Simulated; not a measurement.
This Al3Ni2 structure is the end of a relaxation. The cell was found from a structure generator's guess, not taken from experiment.

Computed with an electronic-structure code, DFT PBE, scalar-relativistic, plane waves, PAW. Cutoff 420 eV, Γ-centred mesh, Gaussian smearing, no spin polarisation.

```
CELL_PARAMETERS angstrom
4.38438 0.00000 0.00000
0.00000 4.38438 0.00000
0.00000 0.00000 4.38438
ATOMIC_POSITIONS crystal
Al 0.50000 0.00000 0.00000
Al 0.00000 0.50000 0.00000
Al 0.00000 0.00000 0.50000
Ni 0.50000 0.50000 0.50000
Ni 0.00000 0.00000 0.00000
```

Energies over the elements count from the elements' standard structures at the same level, with no fitted energy shifts.

(1) What space group does it have?

(2) How far does it lie from the elements in energy?

(3) Is it a metal?

Results:

(1) Pm-3m (No. 221). Conventional cell: a = 4.384 Å. Around Al lie 2 Ni at 2.19 Å, 4 Ni at 3.10 Å and 8 Al at 3.10 Å; around Ni on its first site lie 12 Al at 3.10 Å; around Ni on its second site lie 6 Al at 2.19 Å.

(2) +0.16 eV/atom. It can't be a ground state, since the elements alone are lower.

(3) Yes, bands cross the Fermi level on the 8×8×8 mesh.

The last run used an 8×8×8 mesh for its 5-atom cell and Gaussian smearing of 0.10 eV. Trial moments died out on the coarse mesh, so the last step has no spin; another magnetic start might hold. A structure relaxed within its symmetry needn't be a true minimum. Another cell of Al3Ni2 relaxed alike, in P-3m1 (a Materials Project cell), lies 0.77 eV/atom lower, so this cell isn't the stable form at this level.

Wall times with 5 atoms in the input, where recorded: PBE single point, 5.7 s; PBE cell relaxation (3 runs), 20 to 60 s each. They ran on one thread of Arm Neoverse V1. Launch command: `dft run input.yaml --threads 1 --pin off --max-ram 2560MiB --backend cpu --events-out ev --progress --plain --runs-dir out`. This isn't a like-for-like benchmark. The hosts were shared, so the times are rough. The program was a development build.
